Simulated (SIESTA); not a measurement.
**Ge2Mo under changes of volume**

One of the cells (15.341 Å³/atom); the others are scaled copies at fixed shape and fractional positions:

```
CELL_PARAMETERS angstrom
-1.67109 1.67109 4.12030
1.67109 -1.67109 4.12030
1.67109 1.67109 -4.12030
ATOMIC_POSITIONS crystal
Mo 0.00000 0.00000 0.00000
Ge 0.33833 0.33833 0.00000
Ge 0.66167 0.66167 0.00000
```

The cell comes from a database or a generator and needn't be the stable form of this composition.

* Program: SIESTA 5.4.2
* Functional: PBEsol
* Potentials or basis: PseudoDojo 0.4 standard (PBEsol files)
* Basis: DZP (energy shift 0.003 Ry; two zetas on semicore shells)
* Grid cutoff: 800 Ry
* Energy shift: 0.003 Ry
* k mesh: 11 × 11 × 11
* Occupations: fermi-dirac, width 0.05 eV
* Spin: no spin polarisation

```csv
volume (Å³/atom),energy over the lowest point (meV/atom),pressure (GPa),largest force (eV/Å)
14.138,32.98,13.8,0.448
14.439,12.80,9.0,0.344
14.740,0.53,4.3,0.262
15.341,0.00,-3.1,0.133
15.642,?,?,?
15.943,23.34,-9.1,0.002
```

**Question.** What does the run at 15.642 Å³/atom give?

**Answer.** Energy over the lowest point 8.85 meV/atom; pressure -6.2 GPa; largest force 0.055 eV/Å.

Worked out: A Birch-Murnaghan fit of order 3 (a polynomial in V^(-2/3)) to the other rows has its minimum at 15.05 Å³/atom with B0 = V·E''(V) = 182 GPa and B' = 5.3 at fixed shape and positions, which overstates the stiffness. It gives 8.95 meV/atom at 15.642 Å³/atom, against the run's 8.85, and -dE/dV = -6.3 GPa, against -6.2.

Energies are extrapolated to zero smearing.

Caveats: the basis of atomic orbitals isn't converged, which shifts pressures, moduli and gaps.

Time and hardware: 6 timed runs behind this (PBEsol single point; inputs of 3 atoms) needed 3.3 to 3.7 min of wall time each (median 3.4 min), on one thread of Arm Neoverse V2. Launch command of the longest: `siesta Ge2Mo.fdf > Ge2Mo.out 2>&1`. The hosts were shared, so the times are rough.
